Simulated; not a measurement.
# Does relaxation matter for the field gradients of Al7C3N3?

Start: a COD entry.

Space group P6_3mc (No. 186); a = 3.2260, c = 31.7000 Å, γ = 120.00°.

```
site  Wyckoff  site symmetry       x       y       z
 Al1       2b            3m.  0.3333  0.6667  0.4659
 Al3       2a            3m.  0.0000  0.0000  0.3915
 Al5       2a            3m.  0.0000  0.0000  0.1085
 Al7       2a            3m.  0.0000  0.0000  0.2615
 Al9       2b            3m.  0.3333  0.6667  0.1844
Al11       2b            3m.  0.3333  0.6667  0.0299
Al13       2b            3m.  0.3333  0.6667  0.3166
 C15       2a            3m.  0.0000  0.0000  0.3267
 C17       2b            3m.  0.3333  0.6667  0.2448
 C19       2a            3m.  0.0000  0.0000  0.0009
 N21       2a            3m.  0.0000  0.0000  0.1686
 N23       2b            3m.  0.3333  0.6667  0.4069
 N25       2b            3m.  0.3333  0.6667  0.0939
```

One atom of each set is listed.

Method: Kohn–Sham DFT, PBE, plane waves and PAW, scalar-relativistic, 420 eV cutoff, Γ-centred 12×12×1 k-points, Fermi–Dirac smearing 0.05 eV.

The largest force at the start is 2.9 eV/Å. Relaxing the ions at fixed cell moves them by 0.186 Å at most (atom 26, N) and 0.089 Å rms. End positions:

Al1 (0.3333, 0.6667, 0.4685)
Al3 (0.0000, 0.0000, 0.3892)
Al5 (0.0000, 0.0000, 0.1081)
Al7 (0.0000, 0.0000, 0.2587)
Al9 (0.3333, 0.6667, 0.1868)
Al11 (0.3333, 0.6667, 0.0300)
Al13 (0.3333, 0.6667, 0.3164)
C15 (0.0000, 0.0000, 0.3288)
C17 (0.3333, 0.6667, 0.2480)
C19 (0.0000, 0.0000, 0.0001)
N21 (0.0000, 0.0000, 0.1661)
N23 (0.3333, 0.6667, 0.4114)
N25 (0.3333, 0.6667, 0.0880)

| site | moved (Å) | first shell before | first shell after | V_zz before (10²¹ V/m²) | η before |
| --- | --- | --- | --- | --- | --- |
| Al3 | 0.074 | 3 N at 1.93 Å, 1 C at 2.05 Å | 1 C at 1.91 Å, 3 N at 1.99 Å | -0.56 | 0.00 |
| Al5 | 0.014 | 4 N at 1.91–1.92 Å | 4 N at 1.84–1.97 Å | -0.64 | 0.00 |
| Al7 | 0.089 | 4 C at 1.94–2.07 Å | 4 C at 1.89–2.22 Å | 3.56 | 0.00 |
| Al9 | 0.076 | 1 C at 1.91 Å, 3 N at 1.93 Å | 1 C at 1.94 Å, 3 N at 1.98 Å | -1.00 | 0.00 |
| Al11 | 0.004 | 1 N at 2.03 Å, 3 C at 2.08 Å | 1 N at 1.84 Å, 3 C at 2.09 Å | -1.14 | 0.00 |
| Al13 | 0.006 | 4 C at 1.89–2.28 Å | 4 C at 1.90–2.17 Å | 6.19 | 0.00 |
| C17 | 0.103 | 5 Al at 1.91–2.28 Å | 5 Al at 1.89–2.17 Å | 0.10 | 0.00 |
| C19 | 0.024 | 6 Al at 2.08–2.17 Å | 6 Al at 2.09–2.12 Å | 0.77 | 0.00 |
| N23 | 0.141 | 4 Al at 1.87–1.93 Å | 4 Al at 1.81–1.99 Å | -0.30 | 0.00 |
| N25 | 0.186 | 4 Al at 1.92–2.03 Å | 4 Al at 1.84–1.97 Å | 1.00 | 0.00 |

Problem. What are V_zz and η after the relaxation?

Solution. 

```csv
site,V_zz after,η after,change of V_zz
Al3,-3.17,0.00,-2.61
Al5,-2.41,0.00,-1.77
Al7,6.33,0.00,+2.77
Al9,-2.11,0.00,-1.11
Al11,-3.45,0.00,-2.31
Al13,5.18,0.00,-1.01
C17,1.20,0.00,+1.10
C19,-0.20,0.00,-0.97
N23,-0.37,0.00,-0.07
N25,-0.67,0.00,-1.67
```

The largest change of V_zz is on Al7, from 3.56 to 6.33. Small gradients that grow severalfold: C17 (0.10 to 1.20). In per cent, |V_zz| changes by -16 to +78 on Al (all sites that start above 2). V_zz changes sign on N25 (same axis), C19 (same axis). The table leaves out 3 of the 13 sites, with |V_zz| up to 4.37; their tensors move by 0.95 at most along any direction. The statements above cover all sites.

With no gap above 0.1 eV, as in a metal, the gradients converge slowly in k; expect changes of a tenth or more on a denser mesh.
Before: At this cell the principal stresses reach 7 GPa in size with PBE, which can matter for small gradients.
After: At this cell the PBE pressure is 5 GPa, so with PBE the cell would grow if it were relaxed. Semilocal functionals make gaps too small and can close them, so the real compound need not be a metal.

Run times: of two timed runs behind this (inputs of 26 atoms), the shorter took 41 s of wall time and the longer 2.6 min, on one thread of Intel Xeon Platinum 8488C (Sapphire Rapids). Launch command: `dft run input.yaml --threads 1 --pin off --max-ram 2560MiB --backend cpu --events-out ev --progress --plain --runs-dir out`. The hosts were shared with other jobs. The program was a development build.
